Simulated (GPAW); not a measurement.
Runs of GPAW 26.7.0 on Fe. The structure is cubic, space group Im-3m (No. 229). Conventional cell: a = 2.886 Å, b = 2.886 Å, c = 2.886 Å, α = 90.00°, β = 90.00°, γ = 90.00°. Around Fe (site symmetry m-3m) lie 8 Fe at 2.50 Å. 

```tsv
task	level	potentials or basis	U	cell	k mesh	smearing	band path	band points	optimizer	fmax	max steps	gap on the mesh (eV)	pressure (GPa)	moment (μB)
band structure	LDA+U	the program's PAW data sets (release 1.2.1) made for this functional, pw	Fe d U = 5.3 eV	as given	10 × 10 × 10	fermi-dirac 0.05 eV	GHNGPH,PN	80	-	-	-	-	(c)	3.16
single point	PBE	GPAW PAW data sets (gpaw-data 1.2.1), pw	-	as given	13 × 13 × 13	gaussian 0.011 eV	-	-	-	-	-	none	-8.1	2.25
band structure	PBEsol	PAW data sets generated in the run's folder for this functional, pw	-	as given	13 × 13 × 13	fermi-dirac 0.05 eV	GHNGPH,PN	60	-	-	-	-	-16.0	2.26
band structure	r2SCAN	GPAW PAW data sets (gpaw-data 1.2.1), pw	-	as given	10 × 10 × 10	fermi-dirac 0.05 eV	GHNGPH,PN	100	-	-	-	-	-0.8	2.72
band structure	RPBE	the program's PAW data sets (release 1.2.1) made for this functional, pw	-	as given	13 × 13 × 13	fermi-dirac 0.05 eV	GHNGPH,PN	100	-	-	-	-	-1.3	(a)
relaxation of cell and atoms	PBEsol+D4	PAW data sets generated in the run's folder for this functional, pw	-	relaxed	13 × 13 × 13	fermi-dirac 0.05 eV	-	-	FIRE	0.05 eV/Å	60	none	0.6	(d)
band structure	PBEsol+U	PAW data sets generated in the run's folder for this functional, pw	Fe d U = 2 eV	as given	13 × 13 × 13	fermi-dirac 0.05 eV	GHNGPH,PN	60	-	-	-	-	-2.7	(b)
single point	PBE	GPAW PAW data sets (gpaw-data 1.2.1), pw	-	as given	13 × 13 × 13	gaussian 0.018 eV	-	-	-	-	-	none	-8.0	2.25
```

Alike in all rows: spin collinear, ferromagnetic start; cutoff (eV) 600.

Question: Estimate the missing entries.

Answer: (a) 2.30; (b) 2.69; (c) 9.3; (d) 2.05.

Caveats: the U is typed as a test and isn't derived for this compound (some runs); the PAW data sets were made with another functional, which shifts forces and pressure a little (some runs); each step starts from the last one's moments, so a moment once lost doesn't come back (some runs); the real-space grid changes only in steps as the cell moves (some runs); pairwise dispersion overbinds metals, which lowers pressure and volume (some runs).

A k mesh can miss the band edges.

A gap of «none» marks a metal or a gap under the smearing width.

Not every run made on this cell is shown here.

Wall times: LDA+U band structure, 20 s; PBE single point (2 runs), 18 to 23 s each; RPBE band structure, 26 s; r2SCAN band structure, 72 s; PBEsol+U band structure, 73 s; PBEsol band structure, 81 s; PBEsol+D4 cell relaxation, 92 s. They ran on one thread of various Arm Neoverse and Intel Xeon processors. Each time covers all that its run computed. The hosts were shared with other jobs.
